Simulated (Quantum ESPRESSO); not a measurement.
## BaO2: equation of state with PBEsol

The system is BaO2.

```
Ba O
1.0
    -1.90080    1.90080    3.38930
     1.90080   -1.90080    3.38930
     1.90080    1.90080   -3.38930
Ba O
1 2
Direct
  0.00000 0.00000 0.00000
  0.60930 0.60930 0.00000
  0.39070 0.39070 0.00000
```

```
Program             : Quantum ESPRESSO 7.5
Task                : equation of state
Functional          : PBEsol
Potentials or basis : GBRV 1.5 PBEsol
Cutoff              : 612 eV
Density cutoff      : 4898 eV
k mesh              : 10 × 10 × 10
Occupations         : fermi-dirac, width 0.05 eV
Spin                : no spin polarisation
```

The equilibrium volume is 16.29 Å³/atom. The bulk modulus at fixed shape and positions is 91 GPa. The pressure derivative of the bulk modulus is 4.7.

Energy against volume, from the lowest point:
```tsv
volume (Å³/atom)	energy (meV/atom)
15.348	17.39
15.674	7.14
16.001	1.51
16.328	0.00
16.654	2.17
16.981	7.62
17.307	16.01
```

All runs of the series together: 2.1 min on 2 threads of Intel(R) Xeon(R) 6975P-C (Granite Rapids), on a shared host.

Caveat: the cell was scaled at fixed shape and fractional positions, which overstates the stiffness of a crystal with free parameters, most of all of layers and chains. Spin-orbit coupling is left out, which matters for the levels of Ba.
